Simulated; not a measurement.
# Point defect: P on a S site in ZnS

Computed with DFT PBE, scalar-relativistic, plane waves, PAW. Settings: 420 eV cutoff, 2×2×2 k-mesh, Gaussian smearing of 0.01 eV, collinear spin in charge 0 alone.

Host crystal, relaxed:

```
Zn S
1.0
     1.92310    1.11030    9.44929
    -1.92310    1.11030    9.44929
     0.00000   -2.22061    9.44929
Zn S
3 3
Cartesian
  0.0000 0.0000 28.3469
  0.0000 0.0000 6.3004
  0.0000 0.0000 12.6015
  0.0000 0.0000 2.3612
  0.0000 0.0000 14.9635
  0.0000 0.0000 8.6582
```

Supercell of 30 atoms, rows in host cell vectors: 1 -2 1; 0 -1 0; 3 -1 -2. Atoms relax at the host's cell from a start displaced at random by 0.05 Å near the defect, so other minima may exist. The cell is small, so energies carry finite-size errors of tenths of an eV. The host's Kohn–Sham gap is 2.06 eV. Atoms are taken from and returned to the elements' standard states. Charged cells are corrected for image charges with the computed static dielectric tensor (mean 9.3) and aligned with the host's potential at far atoms (alignment terms reach 0.18 eV). No band-filling term is added, and the Fermi level counts from the host's valence band top.

Starting moments were lost in some runs.

Defect: P on a S site set at (0.083, 0.083, 0.083) of the host cell. Before relaxation its nearest neighbours are 4 Zn at 2.36 Å.

| charge | E_f at the valence band top (eV) | over the neutral state (eV) | moment (μB) | largest move (Å) | atoms near the site |
| --- | --- | --- | --- | --- | --- |
| +1 | 2.32 | 0.00 | 0.00 | 0.05 | 3 Zn at 2.34 Å, 1 Zn at 2.39 Å |
| 0 | 2.31 | 0.00 | 0.00 | 0.05 | 2 Zn at 2.31 Å, 1 Zn at 2.32 Å, 1 Zn at 2.33 Å |
| -1 | 2.86 | 0.54 | 0.00 | 0.08 | 4 Zn at 2.29 Å |

Among the charges computed the stable one is 0 at the valence band top, changing to -1 at 0.54 eV. In charge +1 the extra carrier would gain by moving to a band edge of the host, so it isn't bound in the gap. In charge +1, 0 the cell has partly filled bands: a level of the defect may be part filled, the carrier may sit in the host's bands, or levels may cross between the k points, so transitions that involve it are doubtful. Other sites of the defect weren't tried.

Run times: 7 of the runs behind this (inputs of 2 to 32 atoms) took 5.6 s to 7.4 min of wall time each (median 25 s), on 1 to 10 threads of various Arm Neoverse and Intel Xeon processors (where recorded). For example: PBE single point, 16 s on 4 threads; PBE relaxation (3 runs), 77 s to 7.4 min each on 4 threads. Launch command of the longest: `dft run input.yaml --threads 4 --pin off --max-ram 10240MiB --backend cpu --events-out ev --progress --plain --runs-dir out`. The times give a sense of scale, and aren't a controlled comparison. Some machines were shared, so the times are rough. The program was a development build.
